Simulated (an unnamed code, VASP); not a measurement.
**W3S: VASP beside the unnamed code**

The input INCAR:

```
SYSTEM = W3S
  ALGO = Normal
  DIPOL = 0.5 0.5 0.364
  EDIFF = 1E-6
  EDIFFG = -0.025
  ENCUT = 520
  GGA = PE
  IBRION = 2
  IDIPOL = 3
  ISIF = 2
  ISMEAR = 0
  LASPH = .True.
  LCHARG = .False.
  LDIPOL = .True.
  LREAL = .False.
  LWAVE = .False.
  NELM = 100
  NSW = 36
  PREC = Accurate
  SIGMA = 0.1
```

Contents of KPOINTS:

```
k-points
0
Gamma
  9 9 1
  0 0 0
```

Contents of POSCAR:

```
W3S
1.0
    2.8547213223      0.0000000000      0.0000000000
   -1.4273606611      2.4722611858      0.0000000000
    0.0000000000      0.0000000000     20.1973423488
W S
3 1
Selective dynamics
Direct
    0.6666666667      0.3333333333      0.1980458583  F F F
    0.3333333333      0.6666666667      0.3143385345  F F F
    0.0000000000      0.0000000000      0.4306181575  F F F
    0.6666666667      0.3333333333      0.5137782057  F F T
```

Input for the unnamed code:

```yaml
crystal:
  lattice:
    - [2.8547213222, 0.0, 0.0]
    - [-1.4273606611, 2.4722611858, 0.0]
    - [0.0, 0.0, 20.19734231]
  atoms:
    - { symbol: W, position: [0.6666666667, 0.3333333333, 0.1980458586] }
    - { symbol: W, position: [0.3333333333, 0.6666666667, 0.3143385334] }
    - { symbol: W, position: [0.0, 0.0, 0.4306181564] }
    - { symbol: S, position: [0.6666666667, 0.3333333333, 0.5137781931] }
basis:
  ecutwfc: 420
kpoints:
  mp_grid: { grid: [9, 9, 1] }
hamiltonian:
  xc: pbe
  pseudopotentials: { kind: paw, paw: { folder: soft_1 } }
scf:
  occupations: { method: gaussian, width: 0.1 }
output:
  forces: true
  eigenvalues: true
relax:
  adjacent_minimum: "off"
  f_tol: 0.025
  max_steps: 16
  constraints: [{ sites: [0, 1, 2] }, { sites: [3], fix: xy }]
efield:
  axis: 3
  dipole_correction: true
  ramp_width: 0.04
```

Alike in both runs: task relaxation of the atoms; functional PBE; k mesh 9 × 9 × 1; occupations gaussian, width 0.1 eV; no spin polarisation.

|  | VASP | unnamed code |
| --- | --- | --- |
| version | VASP 6.6.1 | unnamed code |
| potentials or method | VASP PAW PBE potentials, release 64 (W_sv, S) | scalar-relativistic, plane waves, PAW |
| plane-wave cutoff (eV) | 520 | 420 |
| valence electrons in the cell | 48 | 48 |

|  | VASP | unnamed code | unnamed code less VASP |
| --- | --- | --- | --- |
| gap on the k mesh at the Fermi level, each at its own relaxed structure (eV) | none | none | - |
| energy change over the relaxation (meV/atom) | -1 | -1 | 0.0 |

A gap of «none» marks a metal or a gap that the smearing closes.

The runs have no spin-orbit coupling, so splittings on W are missing.

Time and hardware:

- unnamed code: 8.2 s of wall time on 1 thread of an Intel Xeon 6975P-C (Granite Rapids), started by `dft run input.yaml --threads 1 --pin off --max-ram 3072MiB --backend cpu --events-out ev --progress --plain --runs-dir out`.

Each run was timed once on a host shared with other jobs, which can slow it. The unnamed code's time covers its whole relaxation, of 3 steps. The unnamed code was a development build.
